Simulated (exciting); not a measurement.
**NbRu: real-space fields with WC+TS**

Crystal: NbRu.

```xyz
2
Lattice="3.0000 0.0000 0.0000 0.0000 3.0000 0.0000 0.0000 0.0000 3.3800" Properties=species:S:1:pos:R:3 pbc="T T T"
Ru    1.5000    1.5000    1.6900
Nb    0.0000    0.0000    0.0000
```

* Program: exciting sodium
* Task: real-space fields
* Functional: WC
* Dispersion: TS
* Potentials or basis: all-electron LAPW+lo, shipped species files, valence relativity iora*
* rgkmax: 8
* k mesh: 9 × 9 × 8
* Occupations: fermi-dirac, width 0.0272 eV
* Spin: no spin polarisation
* outputlevel: normal
* gmaxvr (cutoff of density and potential): 14 1/bohr
* lmaxapw (and lmaxmat): 10
* lmaxvr: 8
* nempty: 25
* Valence relativity: iora*
* epsengy: 1e-05 Ha
* epspot: 1e-05 Ha
* maxscl: 60
* Muffin-tin radii: Ru 2.3, Nb 2.3 bohr

```json
{
 "Band gap on the k mesh": "none (metal or under the smearing width)",
 "All electrons inside the program's atomic spheres": "Ru 42.12; Nb 38.41 (radii Ru 2.3, Nb 2.3 bohr)",
 "Dispersion energy per atom": "-1.235 eV"
}
```

Levels at points of the mesh, in eV from the Fermi level:
```
           k point  band 11  band 12  band 13  band 14  band 15  band 16  band 17  band 18
(0.00, 0.00, 0.00)    -5.67    -2.38    -2.38    -1.34     0.26     1.73     3.86     4.06
(0.00, 0.00, 0.50)    -3.96    -2.65    -1.65    -1.65    -0.65     0.17     0.63     0.63
```

Run time: 2.6 min on 1 thread of Arm Neoverse V1, on a shared host, peak memory 0.12 GiB.

Caveat: the dispersion energy is computed afterwards and isn't part of the total energy.
